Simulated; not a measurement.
Runs of the program on NbRu. Symmetry: P4/mmm, No. 123, tetragonal system. The conventional cell has a = 3.000 Å, b = 3.000 Å, c = 3.380 Å, α = 90.00°, β = 90.00°, γ = 90.00°. Ru (site symmetry 4/mmm) is surrounded by 8 Nb at 2.71 Å and 4 Ru at 3.00 Å. Nb (site symmetry 4/mmm) has 8 Ru at 2.71 Å and 4 Nb at 3.00 Å as nearest neighbours.

| task | level | cutoff (eV) | pressure (GPa) | V0 of scaled cells (Å³/atom) | B0 (GPa) |
| --- | --- | --- | --- | --- | --- |
| band structure | r2SCAN | 256 | 9.8 | - | - |
| band structure | LDA | 256 | -0.4 | - | - |
| equation of state | PBEsol | - | - | (b) | 254 |
| band structure | PBEsol | 256 | 4.6 | - | - |
| equation of state | r2SCAN | - | - | 15.78 | 247 |
| equation of state | LDA | - | - | (a) | (c) |

Alike in all rows: potentials or basis all-electron LAPW, scalar-relativistic; no spin polarisation; cell as given; k mesh 9 × 9 × 8; smearing fermi-dirac 0.05 eV; basis error allowed 0.001 eV/atom.

Problem. Fill in the values left out.

Solution. (a) 15.19; (b) 15.48; (c) 266.

Caveats: the cell was scaled at fixed shape and fractional positions, which overstates the stiffness of a crystal with free parameters, most of all of layers and chains (some runs).

Time and hardware: 6 timed runs behind this (inputs of 2 atoms) took 33 s to 4.2 min of wall time each (median 2.3 min), on one thread of various AMD EPYC, Arm Neoverse and Intel Xeon processors. For example: r2SCAN band structure, 33 s; r2SCAN equation of state, 4.2 min. Each time covers all that its run computed. The hosts were shared with other jobs. The program was a development build.
